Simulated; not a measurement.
# A series in space group F-43m

All 4 crystals share space group F-43m (No. 216) and the same kinds of sites, 2 atoms in the primitive cell. They are database entries and needn't be the stable phases. The set is a selection: crystals with unstable modes on a coarse mesh or in a metal were left out. Cells are relaxed by PAW under the functional.

Quantity: harmonic phonons by finite displacements (no LO-TO term; negative means unstable), on a 2×2×2 q mesh. Level: PBEsol, all-electron LAPW, scalar-relativistic.

```
crystal  cell (conventional)    k mesh  smearing (eV)
   InAs          a = 6.088 Å  12×12×12           0.10
   InSb          a = 6.520 Å  10×10×10           0.10
   InBi          a = 6.722 Å  10×10×10           0.08
    AlN          a = 4.377 Å     8×8×8           none
```

Question: Rank them by highest at Γ, lowest first.
A. AlN
B. InSb
C. InBi
D. InAs

Answer: C (139 cm⁻¹), B (173 cm⁻¹), D (209 cm⁻¹), A (649 cm⁻¹).

All values:

```tsv
crystal	highest mode (cm⁻¹)	lowest at L (cm⁻¹)	lowest at X (cm⁻¹)	highest at Γ (cm⁻¹)
InAs	210	40.8	48.5	209
InSb	173	31.3	36.4	173
InBi	141	21.6	19.1	139
AlN	716	222	331	649
```

Caveats: the gap is closed or tiny at this level, so small that the run used smearing; responses move with mesh and smearing (InAs, InSb); responses of metals move with mesh and smearing (InBi); no spin-orbit coupling on heavy atoms (InBi); a very soft zone-boundary mode, near an instability or sensitive to the mesh (InBi); this zinc-blende form is metastable at ambient conditions (AlN).

Run times: 4 of the runs behind this (PBEsol phonon) took 4.4 to 46 min of wall time each, on 1 to 2 threads of various Arm Neoverse and Intel Xeon processors. Launch command of the longest: `dft run input.yaml --threads 2 --pin off --max-ram 5120MiB --backend cpu --events-out ev --progress --plain --runs-dir out`. The hosts were shared with other jobs. The program was a development build.
